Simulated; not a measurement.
Crystal: CeAg2Ge2.

```xyz
5
Lattice="-2.1500 2.1500 5.4900 2.1500 -2.1500 5.4900 2.1500 2.1500 -5.4900" Properties=species:S:1:pos:R:3 pbc="T T T"
Ce    0.0000    0.0000    0.0000
Ag    2.1500    0.0000    2.7450
Ag    0.0000    2.1500    2.7450
Ge    0.0000    0.0000    6.8076
Ge    0.0000    0.0000    4.1724
```

Alike in all runs: program unnamed; functional PBE; potentials or basis built-in PAW; cutoff 420 eV (not typed: the program's choice for these potentials); k mesh 9 × 9 × 9; occupations fermi-dirac, width 0.05 eV.

Starts and where they ended:

```csv
start,free energy over the lowest (meV/atom),net moment (μB),site or absolute moments (μB),gap
no spin polarisation,11.5,-,-,none (metal or under the smearing width)
"collinear spin, random start of up to 0.74 μB",0.0,0.88,Ce +0.85; Ag -0.00; Ge -0.00,none (metal or under the smearing width)
"collinear spin, ferromagnetic start of up to 1 μB",0.0,0.88,Ce +0.85; Ag -0.00; Ge -0.00,none (metal or under the smearing width)
```

Allowing spin polarisation gains 12 meV/atom. A still lower state may exist.

Caveats: without U or exact exchange the f levels are misplaced, which can close gaps and shift moments and volumes; the magnetic or orbital state may not be the lowest (some runs); spin-orbit coupling is left out, which moves the levels of the heavy elements (some runs); forces of over 1 eV/Å show positions far from the minimum, so gaps and moduli don't describe the material at rest (some runs).

Run times: 3 timed runs behind this (PBE single point; inputs of 5 atoms) took 8.9 to 38 s of wall time each, on 2 threads of Arm Neoverse V2. Launch command: `dft run input.yaml --threads 2 --pin off --max-ram 5632MiB --backend cpu --events-out ev --progress --plain --runs-dir out`. The hosts were shared, so the times are rough. The program was a development build.
